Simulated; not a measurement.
# Ga: equation of state with r2SCAN

The system is Ga.

```xyz
2
Lattice="2.7784 0.0000 0.0000 0.0000 3.2816 0.0000 -1.3434 0.0000 3.9903" Properties=species:S:1:pos:R:3 pbc="T T T"
Ga   -0.6607    2.4612    3.0732
Ga    2.0957    0.8204    0.9171
```

This isn't the form of Ga at room conditions, which is orthorhombic.

```yaml
Program: an electronic-structure code
Task: equation of state
Functional: r2SCAN
Potentials_or_basis: all-electron LAPW, scalar-relativistic
Basis_error_allowed: 0.001 eV/atom
k_mesh: 10 × 8 × 7
Occupations: fermi-dirac, width 0.05 eV
Spin: no spin polarisation
```

```yaml
Equilibrium_volume: 18.16 Å³/atom
Bulk_modulus_at_fixed_shape_and_positions: 61 GPa
Pressure_derivative_of_the_bulk_modulus: 4.6
```

Energy against volume, from the lowest point:
```
volume (Å³/atom)  energy (meV/atom)
          17.100              13.15
          17.463               5.45
          17.827               1.19
          18.191               0.00
          18.555               1.55
          18.919               5.57
          19.283              11.76
```

All runs of the series together: 3.6 min on 1 thread of Arm Neoverse V2 (shared host).

Caveat: the cell was scaled at fixed shape and fractional positions, which overstates the stiffness of a crystal with free parameters, most of all of layers and chains.
